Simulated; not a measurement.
MnB₂: what changed settings do

The reference input for the program (plane-wave DFT with PAW):

```yaml
crystal:
  lattice:
    - [3.0050015855, 0.0, 0.0]
    - [-1.5025007928, 2.6024077115, 0.0]
    - [0.0, 0.0, 3.038]
  atoms:
    - { symbol: Mn, position: [0.0, 0.0, 0.0], spin: 4.0 }
    - { symbol: B, position: [0.3333333333, 0.6666666667, 0.5] }
    - { symbol: B, position: [0.6666666667, 0.3333333333, 0.5] }
basis:
  ecutwfc: 420
kpoints:
  mp_grid: { grid: [6, 6, 6] }
hamiltonian:
  xc: pbe
scf:
  occupations: { method: gaussian, width: 0.1 }
  lower_state_search: "off"
output:
  forces: true
  stress: true
  eigenvalues: true
  populations: true
magnetization:
  spin_polarized: true
```

Command:

```bash
dft run input.yaml --threads 1 --pin off --max-ram 1331MiB --backend cpu --events-out ev --progress --plain --runs-dir out
```

The run converges in 14 SCF iterations on 28 irreducible k-points: pressure -10.14 GPa, no gap, cell moment 1.94 μB.

Settings here are deliberately varied, not converged. Each trial's input is given as a difference from the reference's; energies are extrapolated to zero smearing where there is one, and pressure is positive in compression. Charged cells sit in a uniform background, and their pressures hang on that convention.

Trial 1:

```diff
 crystal:
   atoms:
-    - { symbol: Mn, position: [0.0, 0.0, 0.0], spin: 4.0 }
+    - { symbol: Mn, position: [0.0, 0.0, 0.0], spin: 2.07 }
+total_charge: 0.25
 hamiltonian:
-  xc: pbe
+  xc: lda
 scf:
-  occupations: { method: gaussian, width: 0.1 }
+  occupations: { method: cold, width: 0.3 }
```

The run converges in 14 SCF iterations on 28 irreducible k-points: pressure -11.07 GPa (with the neutralising background of the charged cell), no gap, cell moment 1.96 μB. It warns that the state wasn't tested for a lower one.

Trial 2 (origin moved):

```diff
 crystal:
   atoms:
-    - { symbol: Mn, position: [0.0, 0.0, 0.0], spin: 4.0 }
-    - { symbol: B, position: [0.3333333333, 0.6666666667, 0.5] }
-    - { symbol: B, position: [0.6666666667, 0.3333333333, 0.5] }
+    - { symbol: Mn, position: [0.827, 0.51, 0.423] }
+    - { symbol: B, position: [1.1603333333, 1.1766666667, 0.923] }
+    - { symbol: B, position: [1.4936666667, 0.8433333333, 0.923] }
 hamiltonian:
-  xc: pbe
+  xc: blyp
 scf:
-  lower_state_search: "off"
+  max_iter: 30
+  convergence: { dr2_threshold: "1e-8 eV" }
 output:
-  populations: true
-magnetization:
-  spin_polarized: true
```

The run converges in 8 SCF iterations on 28 irreducible k-points: pressure -8.09 GPa, no gap. It warns that the SCF threshold is loose for the stress.

Trial 3 (volume scaled):

```diff
 crystal:
   lattice:
-    - [3.0050015855, 0.0, 0.0]
-    - [-1.5025007928, 2.6024077115, 0.0]
-    - [0.0, 0.0, 3.038]
+    - [3.0039995843, 0.0, 0.0]
+    - [-1.5019997922, 2.6015399529, 0.0]
+    - [0.0, 0.0, 3.0369869956]
   atoms:
-    - { symbol: Mn, position: [0.0, 0.0, 0.0], spin: 4.0 }
+    - { symbol: Mn, position: [0.0, 0.0, 0.0] }
 kpoints:
-  mp_grid: { grid: [6, 6, 6] }
+  mp_grid: { kspacing: 1.2 }
+  band_path: { path: [[0, 0, 0], [0.5, 0, 0], [0.5, 0.5, 0.5]], npoints: 4 }
 scf:
-  occupations: { method: gaussian, width: 0.1 }
-  lower_state_search: "off"
+  occupations: { method: fermi_dirac, width: 0.027 }
+  mixing: { beta: 0.03, ndim: 3, preconditioner: local_kerker }
+  initial_density: { chi_scale: 0, normalization: atom }
+  max_iter: 87
 output:
-  populations: true
-magnetization:
-  spin_polarized: true
```

The run converges in 12 SCF iterations on 6 irreducible k-points: energy 169 meV per atom above the reference, pressure -16.43 GPa, no gap.

Trial 4:

```diff
 crystal:
   atoms:
-    - { symbol: Mn, position: [0.0, 0.0, 0.0], spin: 4.0 }
+    - { symbol: Mn, position: [0.0, 0.0, 0.0], spin: 2.07 }
 kpoints:
-  mp_grid: { grid: [6, 6, 6] }
+  mp_grid: { kspacing: 1.3 }
+md:
+  timestep: 0.5
+  n_steps: 6
+  ensemble: nvt_langevin
+  temperature: 2500
+  initial_velocities: maxwell_boltzmann
+  seed: 28
```

The trajectory runs its 6 steps, with temperatures 1667, 1465, 1539, 1480, 1655, 1496, 1239 K; at its end: pressure -7.77 GPa, largest force 1.330 eV/Å, no gap, cell moment 2.05 μB. It warns that the SCF threshold is loose for the stress.

Trial 5 (one atom moved):

```diff
 crystal:
   atoms:
-    - { symbol: Mn, position: [0.0, 0.0, 0.0], spin: 4.0 }
-    - { symbol: B, position: [0.3333333333, 0.6666666667, 0.5] }
+    - { symbol: Mn, position: [0.0, 0.0, 0.0], spin: 2.07 }
+    - { symbol: B, position: [0.4997225966, 0.6666666667, 0.5] }
 kpoints:
-  mp_grid: { grid: [6, 6, 6] }
+  mp_grid: { kspacing: 0.86 }
 scf:
-  occupations: { method: gaussian, width: 0.1 }
+  occupations: { method: cold }
+  max_iter: 80
+  convergence: { dr2_threshold: "1e-5 eV" }
 output:
+  dos: { method: smearing }
```

The run converges in 13 SCF iterations on 10 irreducible k-points: energy 838 meV per atom above the reference, pressure 31.05 GPa, largest force 13.622 eV/Å, no gap, cell moment 2.19 μB. It warns that the SCF threshold is loose for the forces; that the state wasn't tested for a lower one; that the SCF threshold is loose for the stress.

Trial 6 (origin moved):

```diff
 crystal:
   atoms:
-    - { symbol: Mn, position: [0.0, 0.0, 0.0], spin: 4.0 }
-    - { symbol: B, position: [0.3333333333, 0.6666666667, 0.5] }
-    - { symbol: B, position: [0.6666666667, 0.3333333333, 0.5] }
+    - { symbol: Mn, position: [0.842, 0.645, 0.571], spin: 2.07 }
+    - { symbol: B, position: [1.1753333333, 1.3116666667, 1.071] }
+    - { symbol: B, position: [1.5086666667, 0.9783333333, 1.071] }
 kpoints:
-  mp_grid: { grid: [6, 6, 6] }
+  mp_grid: { grid: [6, 6, 4] }
```

The run converges in 15 SCF iterations on 21 irreducible k-points: energy 3.75 meV per atom above the reference, pressure -8.97 GPa, no gap, cell moment 2.04 μB.

Trial 7:

```diff
 crystal:
   atoms:
-    - { symbol: Mn, position: [0.0, 0.0, 0.0], spin: 4.0 }
+    - { symbol: Mn, position: [0.0, 0.0, 0.0], spin: 2.07 }
 scf:
-  occupations: { method: gaussian, width: 0.1 }
+  occupations: { method: gaussian, width: 0.013 }
```

The run converges in 15 SCF iterations on 28 irreducible k-points: energy 0.51 meV per atom above the reference, pressure -9.83 GPa, no gap, cell moment 1.98 μB.

Trial 8 (volume scaled):

```diff
 crystal:
   lattice:
-    - [3.0050015855, 0.0, 0.0]
-    - [-1.5025007928, 2.6024077115, 0.0]
-    - [0.0, 0.0, 3.038]
+    - [2.9919230736, 0.0, 0.0]
+    - [-1.4959615368, 2.5910813879, 0.0]
+    - [0.0, 0.0, 3.0247778708]
   atoms:
-    - { symbol: Mn, position: [0.0, 0.0, 0.0], spin: 4.0 }
+    - { symbol: Mn, position: [0.0, 0.0, 0.0], spin: 2.07 }
```

The run converges in 15 SCF iterations on 28 irreducible k-points: energy 5.58 meV per atom below the reference, pressure -7.26 GPa, no gap, cell moment 1.90 μB.

Wall time of the runs with 3 atoms in the input: BLYP single point, 2.6 s; PBE single point (6 runs), 2.3 to 6.2 s each; LDA single point, 5.8 s; PBE dynamics run, 16 s. They ran on one thread (processor not recorded). This isn't a like-for-like benchmark. The program was a development build.
